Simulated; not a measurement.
Something may be wrong with this calculation of LiBr.

input.yaml

```yaml
crystal:
  lattice:
    - [0.0, 2.75065, 2.75065]
    - [2.75065, 0.0, 2.75065]
    - [2.75065, 2.75065, 0.0]
  atoms:
    - { symbol: Br, position: [0.5, 0.5, 0.5], spin: 0.5 }
    - { symbol: Li, position: [0.0, 0.0, 0.0] }
kpoints:
  mp_grid: { grid: [8, 8, 8] }
  band_path:
    path:
      - [0.0, 0.0, 0.0]
      - [0.5, 0.0, 0.5]
      - [0.5, 0.25, 0.75]
      - [0.375, 0.375, 0.75]
      - [0.0, 0.0, 0.0]
      - [0.5, 0.5, 0.5]
      - [0.625, 0.25, 0.625]
      - [0.5, 0.25, 0.75]
    npoints: 8
scf:
  occupations: { method: fermi_dirac, width: 0.3 }
  n_extra_bands: 0
  max_iter: 75
hamiltonian:
  xc: pbesol
  dispersion: d4
  pseudopotentials: { kind: all_electron, lapw: { basis_error: 0.001 } }
magnetization:
  spin_polarized: true
  spin_locking: { lock_spins: true }
output:
  forces: true
  stress: true
  eigenvalues: true
```

Potentials or basis: all-electron LAPW, scalar-relativistic.

Launch:

```bash
$ dft run input.yaml --threads 1 --pin off --max-ram 2560MiB --backend cpu --events-out ev --progress --plain --runs-dir out
```

Output:

```text
Error: inconsistent input (scf.n_extra_bands): n_bands = 14 cannot host the net starting moment |Σ_I m_I| = 0.5000 μB: with N_el = 28 the majority spin channel must hold (N_el + |M|)/2 = 14.2500 electrons at no more than one per band — at least 15 bands (14 bands cap the reachable moment at 2·n_bands − N_el = 0.0000 μB); raise scf.n_extra_bands until at least 15 bands are solved (omitted, it auto-derives to 20)
```

Question: How did it end, and where is the flaw?

Answer: The program refused the input. The input holds a flaw that was put in on purpose: too few bands (scf.n_extra_bands = 0; scf.occupations = method fermi_dirac, width 0.3).

Timing: the PBEsol+D4 band structure behind this (2 atoms in its input) lasted 0.14 s of wall time on one thread of Intel Xeon Platinum 8488C (Sapphire Rapids), with a peak memory of 0.075 GiB. The machine was shared with other jobs. The program was a development build.
